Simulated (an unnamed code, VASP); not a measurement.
## Two plane-wave programs on AgCl

File INCAR:

```
  PREC = Accurate
  ENCUT = 600
  EDIFF = 1E-7
  ISMEAR = 0
  SIGMA = 0.02
  LREAL = False
  LASPH = True
  NELM = 100
  ALGO = Normal
  ISIF = 3
  LWAVE = False
  LCHARG = False
  GGA = PE
  IBRION = 2
  NSW = 80
  EDIFFG = -0.01
```

KPOINTS

```
regular mesh
0
Gamma
  8 8 8
```

POSCAR

```
AgCl
1.0
    0.0000000000      3.0108740115      3.0108740115
    3.0108740115      0.0000000000      3.0108740115
    3.0108740115      3.0108740115      0.0000000000
Ag Cl
1 1
Direct
    0.0000000000      0.0000000000      0.0000000000
    0.7500000000      0.7500000000      0.7500000000
```

Input for the unnamed code:

```yaml
crystal:
  lattice:
    - [0.0, 3.0108740115, 3.0108740115]
    - [3.0108740115, 0.0, 3.0108740115]
    - [3.0108740115, 3.0108740115, 0.0]
  atoms:
    - { symbol: Ag, position: [0.0, 0.0, 0.0] }
    - { symbol: Cl, position: [0.75, 0.75, 0.75] }
basis:
  ecutwfc: 420
kpoints:
  mp_grid: { grid: [8, 8, 8] }
hamiltonian:
  xc: pbe
scf:
  occupations: { method: gaussian, width: 0.02 }
output:
  forces: true
  stress: true
  eigenvalues: true
relax:
  adjacent_minimum: "off"
  f_tol: 0.01
  max_steps: 60
  cell: { stress_tol: 0.1 }
```

Alike in both runs: task relaxation of cell and atoms; functional PBE; k mesh 8 × 8 × 8; occupations gaussian, width 0.02 eV; no spin polarisation.

```csv
,VASP,unnamed code
version,VASP 6.6.1,unnamed code
potentials or method,"VASP PAW PBE potentials, release 64 (Ag, Cl)","scalar-relativistic, plane waves, PAW"
plane-wave cutoff (eV),600,420
valence electrons in the cell,18,26
```

```tsv
	VASP	unnamed code	unnamed code less VASP
gap on the k mesh at the Fermi level, each at its own relaxed structure (eV)	1.29	1.29	+0.003
relaxed volume (Å³/atom)	27.73	27.80	+0.069
relaxed cell length with the largest relative difference (Å)	4.281	4.284	+0.0036
```

The two sets of potentials don't hold the same shells in valence.

A k mesh can miss the band edges.

Cost of the runs:

|  | unnamed code | VASP |
| --- | --- | --- |
| wall time | 18 s | not given |
| run on | 1 thread | 1 core |
| processor | Arm Neoverse N1 | Intel Xeon 6975P-C (Granite Rapids) |
| launch command | `dft run input.yaml --threads 1 --pin off --max-ram 2560MiB --backend cpu --events-out ev --progress --plain --runs-dir out` | `mpirun -np 1 vasp_std > vasp.out` |

Each run was timed once on a shared host, so it is rough. The unnamed code's time covers its whole relaxation, of 4 steps. The unnamed code was a development build. These times show the scale of the cost.
